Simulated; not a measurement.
# Run record: phonons of RbLaS$_{2}$ (R-3m)

Level of theory: PBEsol, PAW on the program's default frozen-core files (fitted under PBE), scalar-relativistic.

Cell and atoms were relaxed beforehand by PAW with this functional.

Command line:

```sh
dft run input.yaml --threads 1 --pin off --max-ram 3072MiB --backend cpu --events-out ev --progress --plain --runs-dir out
```

Input:

```yaml
crystal:
  lattice:
    - [2.1337302364, 1.23190972636, 7.54164612825]
    - [-2.1337302364, 1.23190972636, 7.54164612825]
    - [0.0, -2.46381945273, 7.54164612825]
  atoms:
    - { symbol: Rb, position: [0.0, 0.0, 0.0] }
    - { symbol: La, position: [0.5, 0.5, 0.5] }
    - { symbol: S, position: [0.233034628087, 0.233034628087, 0.233034628087] }
    - { symbol: S, position: [0.766965371913, 0.766965371913, 0.766965371913] }
kpoints:
  mp_grid: { grid: [6, 6, 6] }
scf:
  occupations: { method: fixed }
hamiltonian:
  xc: pbesol
  pseudopotentials: { kind: paw }
phonons:
  supercell: [1, 1, 1]
```

The program printed:

```
Warning: RAYON_NUM_THREADS=1 ignored (pool sized by the plan → 1); use --threads N
Engine: dft, aarch64-unknown-linux-gnu
Pseudopotentials: kind: paw
Pseudopotential: Rb, paw, valence charge 9, recommended cutoff 420 eV (normal), Rb.paw
Pseudopotential: La, paw, valence charge 11, recommended cutoff 420 eV (normal), La.paw
Pseudopotential: S, paw, valence charge 6, recommended cutoff 420 eV (normal), S.paw
Functional definition: PBEsol
  exchange = pbesol_x
  correlation = pbesol_c
Crystal: 4 atoms, lattice volume = 118.942 Å³
Basis set: ecut = 420 eV, 2317 PW (Γ), exchange–correlation on 108×108×108 points (8 copies of the dense FFT grid, shifted against one another)
Bands: 20, of which v1, the nominal top of the filled ones, is band 16 counted from 1 (15 counted from 0)
Symmetry: 12 space group operations
k-points: 32 of 216
Non-local potential: Rb, projectors of the file, l = 0: 3, l = 1: 2, l = 2: 2
Non-local potential: La, projectors of the file, l = 0: 3, l = 1: 2, l = 2: 2, l = 3: 3
Non-local potential: S, projectors of the file, l = 0: 2, l = 1: 2, l = 2: 2
[... 64 lines left out ...]
Internal energy: -11155.674672 eV  (E = F + TS)
E sigma→0 (E₀):  -11155.674672 eV
Fermi energy:    5.406099 eV
--- Per-component energies (eV) ---
  E_band       = -135.890034
  E_kinetic    = 599.413713
  E_local      = -1201.483263  (includes V_loc(G=0)·N_el)
  E_nonlocal   = 330.009638
  E_hartree    = 355.286008
  E_xc         = -461.256084
  E_vxc        = -460.053342  (∫ρ·V_xc dr)
  E_paw        = -9067.310861  (= ΣΔE_a)
  E_vpaw       = -114.348801  (= ΣTr[D̂ρ^β])
  E_aug_tail   = 0.000002  (compensation charges beyond the density's cutoff)
  E_ewald      = -1710.750903
  E_core_change = 0.417079  (= ΣΔE_core)
  E_smearing   = -0.000000  (= −TS)
  E_closure    = 0.000000  (closes the sum)
  Σ components = -11155.674672   (vs F -11155.674672, Δ=0.00e0)
--- Forces (eV/Å), atoms counted from 1 ---
  atom   1  Rb    -0.00000000     0.00000000    -0.00000000
  atom   2  La     0.00000000     0.00000000     0.00000000
  atom   3  S      0.00000000     0.00000000    -0.00012683
  atom   4  S      0.00000000    -0.00000000     0.00012683
  max |Σ_I F_I| component: 8.97e-32 eV/Å
--- Phonons: 4 displaced members + reference (amplitude 0.0025 Å, Σ member SCF iterations 24) ---
  symmetry images taken by strict's conditions (phonons.symmetry_images: auto; settled by no image being taken that strict refuses)
  ASR residual: 3.815e-4 → 0.000e0 eV/Å²; symmetrization residual: 1.326e-4 eV/Å²
  largest component of a force at the reference: 1.3e-4 eV/Å
  ASR residual per site (eV/Å²): 3.81e-4 1.62e-4 1.79e-4 1.79e-4
  Γ frequencies (cm⁻¹): 0.00 0.00 0.00 68.46 68.46 111.55 166.12 166.12 189.56 189.56 212.92 237.90
  density of states and harmonic sums: on the 17×17×17 q-mesh, interpolated from the force constants of a 1×1×1 supercell (no non-analytic term)
  largest difference from the sums on the solved wave vectors: F 6.18e-1 eV, S 8.76e-4 and C_V 2.58e-4 eV/K
```

The calculation finished and met its thresholds.

**Zone-centre phonons**

Harmonic phonons of a crystal by Kohn-Sham DFT at the given cell, standard atomic masses, acoustic sum rule imposed; negative wavenumbers are unstable modes; optical zone-centre levels upwards with Mulliken labels, activity, and the element with most of the kinetic energy.

```json
{"Point group": "-3m"}
```

```tsv
number	phonon wavenumber (cm⁻¹)	label	infrared	raman	lead element
1	68.5	Eu	yes	no	Rb
2	111.6	A2u	yes	no	Rb
3	166.1	Eu	yes	no	S
4	189.6	Eg	no	yes	S
5	212.9	A2u	yes	no	S
6	237.9	A1g	no	yes	S
```

Caveats: frozen-core PAW files fitted under PBE, their cores solved anew for the functional of the run; zone-boundary modes aren't tested; no LO-TO term at the zone centre.

Cost: 74 s on 1 thread of Arm Neoverse V1, on a shared host, peak memory 0.52 GiB.
